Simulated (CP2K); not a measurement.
Input of a CP2K 2026.2 run:

taru_scf.inp

```
&GLOBAL
  PROJECT taru_scf
  RUN_TYPE ENERGY_FORCE
  PRINT_LEVEL LOW
&END GLOBAL
&FORCE_EVAL
  METHOD QS
  STRESS_TENSOR ANALYTICAL
  &DFT
    BASIS_SET_FILE_NAME BASIS_MOLOPT_UZH
    POTENTIAL_FILE_NAME POTENTIAL_UZH
    &MGRID
      CUTOFF 675
      REL_CUTOFF 60
      NGRIDS 5
    &END MGRID
    &QS
      METHOD GPW
      EPS_DEFAULT 1.0E-9
    &END QS
    &KPOINTS
      SCHEME MONKHORST-PACK 8 8 8
      GAMMA_CENTERED T
      SYMMETRY T
      SYMMETRY_BACKEND SPGLIB
    &END KPOINTS
    &SCF
      SCF_GUESS ATOMIC
      EPS_SCF 1.0E-6
      MAX_SCF 100
      ADDED_MOS 16
      CHOLESKY OFF
      EPS_EIGVAL 1.0E-7
      &DIAGONALIZATION ON
        ALGORITHM STANDARD
      &END DIAGONALIZATION
      &MIXING ON
        METHOD BROYDEN_MIXING
        ALPHA 0.4
        BETA 1.5
        NBUFFER 8
      &END MIXING
      &SMEAR ON
        METHOD FERMI_DIRAC
        ELECTRONIC_TEMPERATURE [K] 580.226
      &END SMEAR
    &END SCF
    &XC
      &XC_FUNCTIONAL
        &GGA_X_WC
        &END GGA_X_WC
        &GGA_C_PBE
        &END GGA_C_PBE
      &END XC_FUNCTIONAL
    &END XC
    &PRINT
      &KPOINTS ON
      &END KPOINTS
      &MULLIKEN ON
      &END MULLIKEN
      &MO ON
        ENERGIES T
        OCCUPATION_NUMBERS T
        &EACH
          QS_SCF 0
        &END EACH
        ADD_LAST NUMERIC
      &END MO
      &LOWDIN ON
      &END LOWDIN
      &HIRSHFELD ON
        SHAPE_FUNCTION DENSITY
      &END HIRSHFELD
    &END PRINT
  &END DFT
  &SUBSYS
    &CELL
      A 3.1870000000 0.0000000000 0.0000000000
      B 0.0000000000 3.1870000000 0.0000000000
      C 0.0000000000 0.0000000000 3.1870000000
      PERIODIC XYZ
    &END CELL
    &COORD
      SCALED
      Ta  0.5000000000 0.5000000000 0.5000000000
      Ru  0.0000000000 0.0000000000 0.0000000000
    &END COORD
    &KIND Ta
      BASIS_SET TZVP-MOLOPT-PBE-GTH-q13
      POTENTIAL GTH-PBE-q13
    &END KIND
    &KIND Ru
      BASIS_SET TZVP-MOLOPT-PBE-GTH-q16
      POTENTIAL GTH-PBE-q16
    &END KIND
    &PRINT
      &ATOMIC_COORDINATES ON
      &END ATOMIC_COORDINATES
      &CELL ON
      &END CELL
    &END PRINT
  &END SUBSYS
  &PRINT
    &FORCES ON
    &END FORCES
    &STRESS_TENSOR ON
    &END STRESS_TENSOR
  &END PRINT
&END FORCE_EVAL
```

Potentials or basis: POTENTIAL_UZH Ta GTH-PBE-q13, Ru GTH-PBE-q16; TZVP-MOLOPT-PBE-GTH basis.

Launch:

```console
$ OMP_NUM_THREADS=1 cp2k.psmp -i taru_scf.inp -o taru_scf.out
```

Problem. Estimate the Mulliken charges.

Solution. Ta +0.38; Ru -0.38 e.

Problem. What does it give for the pressure?

Solution. -8.8 GPa.

Problem. What does it give for the Hirshfeld charges?

Solution. Ta +0.01; Ru -0.01 e.

Problem. What does it give for the band gap on the k mesh?

Solution. None (metal or under the smearing width).

Caveat: the potentials were made for another functional, which shifts forces and pressure; the basis of atomic orbitals isn't converged, which shifts pressures, moduli and gaps. The run has no spin-orbit coupling, so splittings on Ta are missing.

The WC single point behind this (2 atoms in its input) needed 63 s on one thread of Intel Xeon Platinum 8488C (Sapphire Rapids). The host was shared, so the time is rough.
